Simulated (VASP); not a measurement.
# Band structure: which plane-wave cutoff (eV) is enough?

VASP 6.6.1, band structure with r2SCAN. Wanted: band energies at the path's corners within 0.02 eV; smallest gap over path and mesh within 0.01 eV.

Each entry is the loosest tested value from which on all tighter ones lie within half of the tolerance of the tightest run of that material's series.

Compounds with C, N, O or F here need 460 eV, materials without C, N, O and F 240 to 280 eV (band energies at the path's corners); the medians are 460 and 280 eV.

| Material | Band energies at the path's corners: plane-wave cutoff (eV) | Smallest gap over path and mesh: plane-wave cutoff (eV) |
|---|---|---|
| BaTiO₃ (Pm-3m) | 460 | 400 |
| CdTe (F-43m) | 280 | 360 |
| AlN (P6_3mc) | 460 | 460 |
| ZrS₂ (P-3m1) | 260 | ≤ 210 |
| GaAs (F-43m) | 280 | ≤ 230 |
| SnSe (Fm-3m) | 240 | 240 |
| GaP (F-43m) | 280 | 280 |
| SiC (F-43m) | 460 | 460 |

A ≤ means that even the loosest run tried was enough; a > means that the value before the tightest run was still off, so the need isn't settled.

Cost: 8 timed runs behind this (r2SCAN relaxation; inputs of 2 to 5 atoms) took 18 min to 2 h of wall time each (median 66 min), on one MPI rank of various AMD EPYC and Intel Xeon processors. Launch command: `mpirun -np 1 vasp_std > vasp.out`. The hosts were shared, so the times are rough.
